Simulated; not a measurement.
Method: DFT PBE, scalar-relativistic, plane waves, PAW. All cells share a 420 eV cutoff and Γ-centred k meshes spaced at most about 0.3 Å⁻¹ (about 0.25 or finer for metals, 2π included). No spin polarisation in the final relaxations.

These are static total energies at zero pressure. Lower structures may exist.

Question: Order these relaxed structures of TiS by energy, lowest first, with the energy over the lowest of them.
A. Space group P6_3/mmc (No. 194), hexagonal, a = 3.259 Å, c = 6.464 Å. Around Ti lie 6 S at 2.48 Å; S is surrounded by 6 Ti at 2.48 Å.
B. Space group P-6m2 (No. 187), hexagonal, a = 3.267 Å, c = 3.220 Å. Ti is surrounded by 6 S at 2.48 Å; S has 6 Ti at 2.48 Å.

Answer: B (0 meV/atom), A (49 meV/atom). Forms: B tungsten carbide type, P-6m2; A P6_3/mmc. Counting S atoms around Ti (those within 1.25 times the shortest such distance or 1.15 times the sum of covalent radii): B has Ti 6; A has Ti 6.

The P-6m2 cell at 14.9 Å³/atom was relaxed from a Materials Project cell. The P6_3/mmc cell at 14.9 Å³/atom was relaxed from a Materials Project cell. The part of the Crystallography Open Database at hand lists TiS in space groups No. 166, 194; sharing a group (P6_3/mmc) doesn't make a cell the listed structure. Some types were kept out of the candidates beforehand, so the set may lack a known form.

Time and hardware: of two of the runs behind this (PBE cell relaxation; inputs of 2 to 4 atoms), the shorter took 58 s of wall time and the longer 92 s, on one thread of Intel Xeon at 2.7 GHz. Launch command: `dft run input.yaml --threads 1 --pin off --max-ram 2560MiB --backend cpu --events-out ev --progress --plain --runs-dir out`. The hosts were shared, so the times are rough. The program was a development build.
